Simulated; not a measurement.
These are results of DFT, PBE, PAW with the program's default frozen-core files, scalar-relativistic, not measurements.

Each compound is held at the geometry listed; prototypes and MP cells needn't be known phases (conventional cell, sites, settings):

BaTiO3: P4/mmm, a = 4.00 Å, b = 4.00 Å, c = 4.02 Å, α = 90.00°, β = 90.00°, γ = 90.00°; Ba 1a (0.000 0.000 0.000), Ti 1d (0.500 0.500 0.500), O 1c (0.500 0.500 0.000), O 2e (0.500 0.000 0.500); COD 2100860, reported; 7×7×7 k mesh, smearing 0.03 eV, no spin
NiO: F-43m, a = 4.48 Å, b = 4.48 Å, c = 4.48 Å, α = 90.00°, β = 90.00°, γ = 90.00°; Ni 4a (0.000 0.000 0.000), O 4d (0.250 0.250 0.750); zincblende type, relaxed by us; 14×14×14 k mesh, smearing 0.03 eV, cell moment 1.9 μB from parallel starts
LiAlO2: R-3m, a = 2.80 Å, b = 2.80 Å, c = 14.22 Å, α = 90.00°, β = 90.00°, γ = 120.00°; Li 3a (0.000 0.000 0.000), Al 3b (0.333 0.667 0.167), O 6c (0.000 0.000 0.237); COD 9009880, reported; 12×12×12 k mesh, smearing 0.03 eV, no spin
LiGaO2: R-3m, a = 2.91 Å, b = 2.91 Å, c = 14.47 Å, α = 90.00°, β = 90.00°, γ = 120.00°; Li 3a (0.000 0.000 0.000), Ga 3b (0.667 0.333 0.833), O 6c (0.333 0.667 0.908); COD 1541860, reported; 12×12×12 k mesh, smearing 0.02 eV, no spin
CrCuO2: R-3m, a = 2.97 Å, b = 2.97 Å, c = 17.10 Å, α = 90.00°, β = 90.00°, γ = 120.00°; Cr 3b (0.667 0.333 0.833), Cu 3a (0.000 0.000 0.000), O 6c (0.333 0.667 0.775); COD 8104066, reported; 13×13×13 k mesh, smearing 0.05 eV, cell moment 3.0 μB from parallel starts
CaO: F-43m, a = 5.24 Å, b = 5.24 Å, c = 5.24 Å, α = 90.00°, β = 90.00°, γ = 90.00°; Ca 4a (0.000 0.000 0.000), O 4d (0.250 0.250 0.750); zincblende type, relaxed by us; 11×11×11 k mesh, smearing 0.05 eV, no spin
TiPbO3: P4mm, a = 3.90 Å, b = 3.90 Å, c = 4.15 Å, α = 90.00°, β = 90.00°, γ = 90.00°; Ti 1b (0.500 0.500 0.538), Pb 1a (0.000 0.000 0.000), O 1b (0.500 0.500 0.113), O 2c (0.500 0.000 0.615); COD 2107521, measured; 9×9×8 k mesh, smearing 0.03 eV, no spin

Semilocal functionals give too small gaps and can close them; gaps under 0.4 eV may also close off the mesh.

Spin–orbit coupling is left out, though it moves levels of the heavy atoms by tenths of an eV or more.

The table gives the Bader charge on O.

| compound | charge | gap |
| --- | --- | --- |
| BaTiO3 (P4/mmm, site c) | -1.25 e | 1.80 eV |
| NiO (F-43m) | ? | none |
| LiAlO2 (R-3m) | -1.72 e | 6.50 eV |
| LiGaO2 (R-3m) | -1.38 e | 4.10 eV |
| CrCuO2 (R-3m) | -1.15 e | 1.09 eV |
| CaO (F-43m) | ? | 3.27 eV |
| TiPbO3 (P4mm, site b) | -1.15 e | 1.77 eV |

(1) Fill in "charge" for the row "CaO (F-43m)".

(2) Fill in "charge" for the row "NiO (F-43m)".

## Answers

(1) -1.48 e.

(2) -1.07 e.

Run times: 7 timed runs behind this (inputs of 2 to 5 atoms) took 14 to 76 s of wall time each (median 31 s), on 1 to 2 threads of Arm Neoverse V1 or Intel Xeon 6975P-C (Granite Rapids), where recorded. Some hosts were shared, so the times are rough. The program was a development build.
